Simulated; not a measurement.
**Spin-resolved density of states of MnRh (P4/mmm)**

```xyz
2
Lattice="2.7789 0.0000 0.0000 0.0000 2.7789 0.0000 0.0000 0.0000 3.5600" Properties=species:S:1:pos:R:3 pbc="T T T"
Mn    0.0000    0.0000    0.0000
Rh    1.3895    1.3895    1.7800
```

Geometry: a structure as deposited in COD; nothing is relaxed.

Functional, mesh and filling: PBE, 12×12×9 k mesh, Fermi–Dirac smearing of 0.05 eV. LAPW is all-electron LAPW. Site moments are integrated in spheres about the atoms. Start moments (μB): Mn1 3.3.

Task: Give the density of states by spin, smoothed by a Gaussian of 0.15 eV.

Result: 
| E − E_F (eV) | majority (states/eV/cell) | minority (states/eV/cell) |
| --- | --- | --- |
| -7.00 | 0.08 | 0.06 |
| -6.75 | 0.10 | 0.07 |
| -6.50 | 0.12 | 0.09 |
| -6.25 | 0.14 | 0.11 |
| -6.00 | 0.18 | 0.13 |
| -5.75 | 0.28 | 0.15 |
| -5.50 | 0.59 | 0.19 |
| -5.25 | 0.89 | 0.28 |
| -5.00 | 1.29 | 0.54 |
| -4.75 | 1.63 | 0.83 |
| -4.50 | 1.72 | 1.13 |
| -4.25 | 1.68 | 1.29 |
| -4.00 | 1.56 | 1.37 |
| -3.75 | 1.39 | 1.83 |
| -3.50 | 1.42 | 1.58 |
| -3.25 | 1.62 | 1.28 |
| -3.00 | 1.93 | 1.26 |
| -2.75 | 2.12 | 1.19 |
| -2.50 | 2.29 | 1.25 |
| -2.25 | 1.90 | 1.39 |
| -2.00 | 1.92 | 1.33 |
| -1.75 | 2.22 | 1.67 |
| -1.50 | 2.00 | 1.54 |
| -1.25 | 1.64 | 0.97 |
| -1.00 | 1.89 | 0.76 |
| -0.75 | 2.07 | 0.84 |
| -0.50 | 1.90 | 0.87 |
| -0.25 | 1.44 | 0.75 |
| 0.00 | 1.50 | 0.93 |
| 0.25 | 1.59 | 1.11 |
| 0.50 | 0.91 | 1.35 |
| 0.75 | 0.43 | 1.28 |
| 1.00 | 0.29 | 1.29 |
| 1.25 | 0.26 | 1.65 |
| 1.50 | 0.24 | 2.26 |
| 1.75 | 0.24 | 2.14 |
| 2.00 | 0.23 | 1.84 |
| 2.25 | 0.24 | 1.97 |
| 2.50 | 0.27 | 1.53 |
| 2.75 | 0.30 | 0.81 |
| 3.00 | 0.30 | 0.42 |
| 3.25 | 0.29 | 0.32 |
| 3.50 | 0.27 | 0.30 |
| 3.75 | 0.26 | 0.34 |
| 4.00 | 0.25 | 0.37 |
| 4.25 | 0.24 | 0.36 |
| 4.50 | 0.24 | 0.33 |
Site moments (μB): Mn1 3.31, Rh2 0.09. Cell moment 3.43 μB.

Löwdin populations of d and f shells (filled inner shells left out):

| shell | up | down |
| --- | --- | --- |
| Mn1 3d | 4.52 | 1.11 |
| Rh2 4d | 4.22 | 4.12 |

The runs typed with the search for lower states off end where their start leads. These are results for the start and cell typed. The real compound can order otherwise, in a larger cell, or not at all, since semilocal functionals at zero temperature often overstate magnetism.

Timing: the run behind this (2 atoms in its input) took 99 s of wall time on one thread of Arm Neoverse V2, with a peak memory of 0.82 GiB. The command was `dft run input.yaml --threads 1 --pin off --max-ram 3072MiB --backend cpu --events-out ev --progress --plain --runs-dir out`. The host was shared, so the time is rough. The program was a development build.
